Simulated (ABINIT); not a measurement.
Runs of ABINIT 10.8.3 (patched build) on LuSb. Symmetry: Fm-3m, No. 225, cubic system. Conventional cell: a = 6.079 Å, b = 6.079 Å, c = 6.079 Å, α = 90.00°, β = 90.00°, γ = 90.00°. Lu (site symmetry m-3m) is surrounded by 6 Sb at 3.04 Å. Sb (site symmetry m-3m) is surrounded by 6 Lu at 3.04 Å. The cell is a database's computed one.

```tsv
task	level	potentials or basis	k mesh	cutoff (eV)	fine-grid cutoff	gap on the mesh (eV)	pressure (GPa)
band structure	rPW86PBE	JTH PAW PBE v2.0	8 × 8 × 8	626	1224.51 eV	none	3.3
single point	PBEsol	JTH PAW PBE v2.0	6 × 6 × 6	626	1224.51 eV	none	(b)
single point	r2SCAN	JTH PAW PBE v2.0	6 × 6 × 6	762	1360.57 eV	none	-0.1
single point	PBEsol	JTH PAW PBE v2.0	10 × 10 × 10	626	1224.51 eV	none	-2.9
single point	LDA	JTH PAW LDA v2.0	5 × 5 × 5	626	1224.51 eV	none	-5.0
band structure	PW91	JTH PAW PBE v2.0	8 × 8 × 8	626	1224.51 eV	none	(a)
band structure	LDA	JTH PAW LDA v2.0	8 × 8 × 8	626	1224.51 eV	none	-5.0
single point	PBE	JTH PAW PBE v2.0	6 × 6 × 6	626	1224.51 eV	none	0.2
band structure	HCTH407	JTH PAW PBE v2.0	8 × 8 × 8	626	1224.51 eV	none	2.1
band structure	PBE	JTH PAW PBE v2.0	8 × 8 × 8	626	1224.51 eV	none	0.2
band structure	WC	JTH PAW PBE v2.0	8 × 8 × 8	626	1224.51 eV	none	-2.6
band structure	RPBE	JTH PAW PBE v2.0	8 × 8 × 8	626	1224.51 eV	none	2.1
```

Alike in all rows: no spin polarisation; cell as given; smearing fermi-dirac 0.05 eV.

**Question.** Estimate the missing entries.

**Answer.** (a) 0.0; (b) -2.8.

Caveats: the PAW data sets were made with another functional, which shifts forces and pressure a little (some runs); spin-orbit coupling is left out, which moves the levels of the heavy elements (some runs).

A k mesh can miss the band edges, and the runs leave out spin-orbit coupling on Lu, Sb.

A gap of «none» marks a metal or a gap under the smearing width.

Cost: 12 timed runs behind this (inputs of 2 atoms) took 35 s to 6.4 min of wall time each (median 4.8 min), on one thread of Arm Neoverse V1. For example: LDA single point, 35 s; PBEsol single point (2 runs), 77 s to 4.2 min each; WC band structure, 4.8 min; RPBE band structure, 5 min; PW91 band structure, 5.2 min; HCTH407 band structure, 6.4 min. Launch command: `abinit run.abi > log 2>&1`. The times give a sense of scale, and aren't a controlled comparison. The hosts were shared with other jobs, which can slow a run.
